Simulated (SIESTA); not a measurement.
# ReSe2 (P-1) in SIESTA: further runs, part 2 of 2

SIESTA 5.4.2. Earlier steps stand in the parts before.

## Step 6: For comparison

An earlier run on the cell as given: functional PBE; potentials or basis PseudoDojo 0.4 standard (PBE files); basis DZP (energy shift 0.003 Ry; two zetas on semicore shells); grid cutoff 800 Ry; energy shift 0.003 Ry; k mesh 5 × 5 × 4; occupations fermi-dirac, width 0.05 eV; no spin polarisation.

* Pressure: 13.2 GPa
* Largest force: 4.595 eV/Å
* Band gap on the k mesh: 0.74 eV, indirect (least direct gap 0.93 eV)
* Hirshfeld charges: Re +0.14; Se -0.13, -0.04, -0.03, -0.08 e
* Voronoi charges: Re +0.19; Se -0.17, -0.07, -0.05, -0.11 e

Time and hardware: the PBE single point behind this (12 atoms in its input) took 6.7 min of wall time on one thread of AMD EPYC 7R43 (Zen 3). The host was shared with other jobs, which can slow a run.
